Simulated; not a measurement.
Crystal: MoS2.

```
CELL_PARAMETERS angstrom
1.58000 0.91221 6.15000
-1.58000 0.91221 6.15000
0.00000 -1.82443 6.15000
ATOMIC_POSITIONS crystal
Mo 0.00000 0.00000 0.00000
S 0.41700 0.41700 0.41700
S 0.25000 0.25000 0.25000
```

Measurements of this composition are mostly on another form, of space group No. 194.

- Program: an electronic-structure code
- Task: relaxation of cell and atoms
- Functional: PBE
- Potentials or basis: built-in PAW
- Cutoff: 420 eV (not typed: the program's choice for these potentials)
- k mesh: 10 × 10 × 10
- Occupations: fermi-dirac, width 0.05 eV
- Spin: no spin polarisation

At the start: volume 17.73 Å³/atom.

Problem. Where does the relaxation end?

Solution. It ends after 14 steps and the volume is 21.69 Å³/atom (+22.4 %); space group R3m (No. 160, to 0.05 Å).

Step by step:
```
step  energy change (eV)  largest force (eV/Å)  volume (Å³)
   1              0.0000                0.5212        53.18
   2             -0.0451                0.1146        57.58
   3             -0.0564                0.1017        58.12
   4             -0.0605                0.0527        59.18
   5             -0.0628                0.0037        60.81
   6             -0.0629                0.0019        61.15
   7             -0.0629                0.0004        61.25
   8             -0.0660                0.0002        61.25
   9             -0.0670                0.0045        62.37
  10             -0.0676                0.0258        63.99
  11             -0.0676                0.0053        64.37
  12             -0.0676                0.0086        65.07
  13             -0.0676                0.0008        65.07
  14             -0.0681                0.0007        65.07
```

Final structure:
```
CELL_PARAMETERS angstrom
1.59264 0.91951 7.40560
-1.59264 0.91951 7.40560
0.00000 -1.83903 7.40560
ATOMIC_POSITIONS crystal
Mo 0.00011 0.00011 0.00011
S 0.40377 0.40377 0.40377
S 0.26312 0.26312 0.26312
```

Caveat: the volume moved by over 15 %; the plane-wave basis is chosen anew once the cell has moved, so the energies of steps on either side of that aren't comparable; the volume moved by +22 % from the deposited cell, more than functionals usually miss.

Run time: the PBE cell relaxation behind this (3 atoms in its input) needed 4.7 min (wall time) on 2 threads of Intel Xeon at 2.5 GHz (Skylake/Cascade Lake), with a peak memory of 0.48 GiB. The command was `dft run input.yaml --threads 2 --pin off --max-ram 5632MiB --backend cpu --events-out ev --progress --plain --runs-dir out`. The host was shared, so the time is rough. The program was a development build.
